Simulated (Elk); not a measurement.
PtAu: equation of state with PBE

Crystal: PtAu.

```
Au Pt
1.0
     1.40965    0.81386    4.75341
    -1.40965    0.81386    4.75341
     0.00000   -1.62772    4.75341
Au Pt
1 1
Direct
  0.00000 0.00000 0.00000
  0.50000 0.50000 0.50000
```

The cell comes from a database or a generator and needn't be the stable form of this composition.

```
Program             : Elk 11.2.3 (patched build)
Task                : equation of state
Functional          : PBE
Potentials or basis : APW+lo converged
rgkmax              : 10
k mesh              : 11 × 11 × 11
Occupations         : fermi-dirac, width 0.05 eV
Spin                : no spin polarisation
Muffin-tin radii    : Au 2.5, Pt 2.5 bohr
gmaxvr              : 20
lmaxapw             : 10
lmaxo               : 10
nrmtscf             : 1.5
nxlo                : 2
lorbcnd             : yes
nempty              : 8
epspot              : 1e-06
epsengy             : 1e-05
maxscl              : 120
tforce              : yes
```

```
Equilibrium volume                        : 16.69 Å³/atom
Bulk modulus at fixed shape and positions : 191 GPa
Pressure derivative of the bulk modulus   : 5.6
```

Energy against volume, from the lowest point:
| volume (Å³/atom) | energy (meV/atom) |
| --- | --- |
| 15.379 | 74.02 |
| 15.706 | 39.87 |
| 16.033 | 17.04 |
| 16.360 | 4.13 |
| 16.687 | 0.00 |
| 17.015 | 3.55 |
| 17.342 | 13.85 |

All runs of the series together: 40 min on 2 threads of Arm Neoverse V1, with other jobs on the host.

Caveat: the cell was scaled at fixed shape and fractional positions, which overstates the stiffness of a crystal with free parameters, most of all of layers and chains. The run has no spin-orbit coupling, so splittings on Au, Pt are missing.
